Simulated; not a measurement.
# InSe: a relaxation, part 1 of 2

The task: find the equilibrium cell of InSe, and whether it has a gap.

The COD entry's cell or inner coordinates are ideal or old and differ from later refinements, so a difference from it is no clean test against experiment.

Program: an electronic-structure code. Level of theory: DFT PBE+D3(BJ), scalar-relativistic, plane waves, PAW. These are calculated values, not measurements.

4 further runs of the same task are left out: 4 set aside as unsound or not needed.

**The experiment to reproduce.**

From “High Broad‐Band Photoresponsivity of Mechanically Formed InSe–Graphene van der Waals Heterostructures”, 2015, pmc:4768130, for a bulk crystal of InSe: lattice constant a 4.002 Å; lattice constant c 24.961 Å.

The runs below are set against these values where they give the same quantity.

## 1. The structure to begin with

It takes space group R3m (No. 160, trigonal). The conventional cell has a = 4.000 Å, b = 4.000 Å, c = 25.320 Å, α = 90.00°, β = 90.00°, γ = 120.00°. In (site symmetry 3m) has 3 Se at 2.64 Å and 1 In at 2.82 Å as nearest neighbours. In (site symmetry 3m) has 3 Se at 2.63 Å and 1 In at 2.82 Å as nearest neighbours. Se (site symmetry 3m) is surrounded by 3 In at 2.64 Å. Around Se (site symmetry 3m) lie 3 In at 2.63 Å.

Coordinates:

```
CELL_PARAMETERS angstrom
2.00000 1.15470 8.44000
-2.00000 1.15470 8.44000
0.00000 -2.30940 8.44000
ATOMIC_POSITIONS crystal
In 0.00000 0.00000 0.00000
In 0.11140 0.11140 0.11140
Se 0.61650 0.61650 0.61650
Se 0.82810 0.82810 0.82810
```

The structure comes from the Crystallography Open Database.

## 2. Probe: one point at the start

Contents of input.yaml:

```yaml
crystal:
  lattice:
    - [2.0, 1.1547005384, 8.44]
    - [-2.0, 1.1547005384, 8.44]
    - [0.0, -2.3094010768, 8.44]
  atoms:
    - { symbol: In, position: [0.0, 0.0, 0.0] }
    - { symbol: In, position: [0.1114, 0.1114, 0.1114] }
    - { symbol: Se, position: [0.6165, 0.6165, 0.6165] }
    - { symbol: Se, position: [0.8281, 0.8281, 0.8281] }
basis:
  ecutwfc: 420
kpoints:
  mp_grid: { grid: [6, 6, 6] }
hamiltonian:
  xc: pbe
  dispersion: d3bj
scf:
  occupations: { method: gaussian, width: 0.1 }
output:
  forces: true
  stress: true
  eigenvalues: true
```

On the command line:

```console
$ dft run input.yaml --threads 8 --pin off --max-ram 22528MiB --backend cpu --events-out ev --progress --plain --runs-dir out
```

What it wrote:

```text
[... 34 lines left out ...]
SCF 1 converged in 7 iterations: F = -22137.060046 eV  dr2 = 5.26e-9
SCF converged after 7 iterations
Free energy (F): -22137.060046 eV
Harris-Foulkes:  -22137.060046 eV  (|F-HF|=7.10e-9)
Internal energy: -22137.060042 eV  (E = F + TS)
E sigma→0 (E₀):  -22137.060044 eV
Entropy (-TS):   -0.000004 eV (-0.001 meV/atom)
Fermi energy:    7.501514 eV
--- Per-component energies (eV) ---
  E_band       = -912.607081
  E_kinetic    = 723.488141
  E_local      = -7917.679928  (includes V_loc(G=0)·N_el)
  E_nonlocal   = -457.105989
  E_hartree    = 3651.406529
  E_xc         = -639.052896
  E_vxc        = -394.948698  (∫ρ·V_xc dr)
  E_paw        = -12132.712338  (= ΣΔE_a)
  E_vpaw       = -169.173563  (= ΣTr[D̂ρ^β])
  E_aug_tail   = -0.001156  (compensation charges beyond the density's cutoff)
  E_ewald      = -5364.203816
  E_disp       = -1.198589  (pairwise vdW)
  E_smearing   = -0.000004  (= −TS)
  E_closure    = -0.000000  (closes the sum)
  Σ components = -22137.060046   (vs F -22137.060046, Δ=0.00e0)
--- Forces (eV/Å), atoms counted from 1 ---
  atom   1  In     0.00000000    -0.00000000     0.35675340
  atom   2  In     0.00000000     0.00000000    -0.36917546
  atom   3  Se     0.00000000     0.00000000    -0.26029528
  atom   4  Se     0.00000000    -0.00000000     0.27272702
  max |Σ_I F_I| component: 9.68e-6 eV/Å
--- Stress (GPa, compression-positive) ---
        1.443707       0.000000      -0.000000
        0.000000       1.443707      -0.000000
       -0.000000      -0.000000       0.067820
  P = ⅓ Tr σ = 0.9851 GPa (9.851 kbar)
--- Band table (eV; the first three rows and the last of 32) ---
  k-point 0: bands = ["-40.1822", "-40.1822", "-40.1744", "-40.1744", "-40.1538", "-40.1538", "-40.1475", "-40.1475", "-40.1431", "-40.1373", "-7.4968", "-7.3272", "-7.3272", "-7.2549", "-7.2549", "-7.2320", "-7.2320", "-7.0652", "-7.0652", "-7.0622", "-6.2755", "-5.8759", "0.9895", "3.8425", "5.7721", "5.9777", "5.9777", "6.0706", "6.0706", "8.9790", "9.3892", "11.6845", "11.6845", "12.4653"]
  k-point 1: bands = ["-40.1822", "-40.1822", "-40.1744", "-40.1743", "-40.1538", "-40.1538", "-40.1475", "-40.1475", "-40.1430", "-40.1373", "-7.5135", "-7.4078", "-7.3622", "-7.3217", "-7.2391", "-7.2356", "-7.2194", "-7.1063", "-7.0674", "-6.9855", "-5.9771", "-5.6255", "1.1757", "3.3548", "4.5663", "5.4332", "5.6568", "5.7901", "6.2325", "9.4214", "10.0418", "11.0183", "11.8391", "11.9204"]
  k-point 2: bands = ["-40.1822", "-40.1820", "-40.1743", "-40.1741", "-40.1538", "-40.1538", "-40.1475", "-40.1475", "-40.1430", "-40.1372", "-7.6156", "-7.5094", "-7.4322", "-7.3184", "-7.2533", "-7.1976", "-7.1857", "-7.1249", "-7.0708", "-6.9277", "-5.3634", "-5.1083", "1.2260", "2.2343", "3.4642", "5.1543", "5.1615", "5.2782", "6.0918", "8.8303", "9.3237", "11.0487", "11.5160", "12.0985"]
  k-point 31: bands = ["-40.1822", "-40.1822", "-40.1744", "-40.1744", "-40.1538", "-40.1538", "-40.1475", "-40.1475", "-40.1431", "-40.1373", "-7.4965", "-7.3274", "-7.3274", "-7.2547", "-7.2547", "-7.2320", "-7.2320", "-7.0710", "-7.0651", "-7.0651", "-6.1335", "-6.0251", "1.3379", "2.9486", "5.9098", "5.9098", "6.1448", "6.1448", "7.2806", "7.7225", "9.4502", "11.6022", "11.6022", "12.9034"]
```

Run time: 1.4 s. Hardware: 8 threads of Intel Xeon Platinum 8375C at 2.90GHz (Ice Lake), shared host; peak memory 0.57 GiB.

Read-out: pressure 1.0 GPa, largest force 0.37 eV/Å, gap on this mesh 0.44 eV. The gap decides the next run's mesh: 12×12×12 points and a smearing of 0.02 eV.

(Continued in part 2 of 2.)
